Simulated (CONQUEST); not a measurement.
The system is CoTe2 (Mattagamite).

```
CELL_PARAMETERS angstrom
3.88200 0.00000 0.00000
0.00000 5.30100 0.00000
0.00000 0.00000 6.29800
ATOMIC_POSITIONS crystal
Te 0.50000 0.72000 0.14000
Te 0.00000 0.78000 0.64000
Te 0.50000 0.28000 0.86000
Te 0.00000 0.22000 0.36000
Co 0.50000 0.50000 0.50000
Co 0.00000 0.00000 0.00000
```

Base run:

* Program: CONQUEST 1.3
* Functional: PBE
* Potentials or basis: PseudoDojo NC PBE, DZP, grid cutoff 150 Ha
* k mesh: 7 × 5 × 4
* Occupations: fermi-dirac, width 0.05 eV
* Spin: collinear spin, ferromagnetic start
* Starting moments: [0.0, 0.0, 0.0, 0.0, 2.0, 2.0] μB

Its results: band gap on the k mesh none (metal or under the smearing width); pressure 5.4 GPa; net moment 1.44 μB per cell; site moments Te +0.03; Co +0.67 μB; largest force 0.337 eV/Å.

Task: The run is repeated on the same cell with these changes: functional from PBE to PBEsol; potentials or basis from PseudoDojo NC PBE, DZP, grid cutoff 150 Ha to PseudoDojo NC PBEsol, DZP, grid cutoff 150 Ha. What comes out?

Result: Band gap on the k mesh none (metal or under the smearing width); pressure 0.4 GPa; net moment 0.96 μB per cell; site moments Te +0.02; Co +0.45 μB; largest force 0.427 eV/Å.

Caveats: the basis of atomic orbitals isn't converged, which shifts pressures, moduli and gaps.

Wall times: PBE single point, 6.3 min on one thread of Intel Xeon Platinum 8488C (Sapphire Rapids); PBEsol single point, 7.1 min on one thread of Intel Xeon Platinum 8259CL (Skylake/Cascade Lake). Launch command: `OMP_NUM_THREADS=1 Conquest`. This isn't a like-for-like benchmark. The hosts were shared with other jobs.
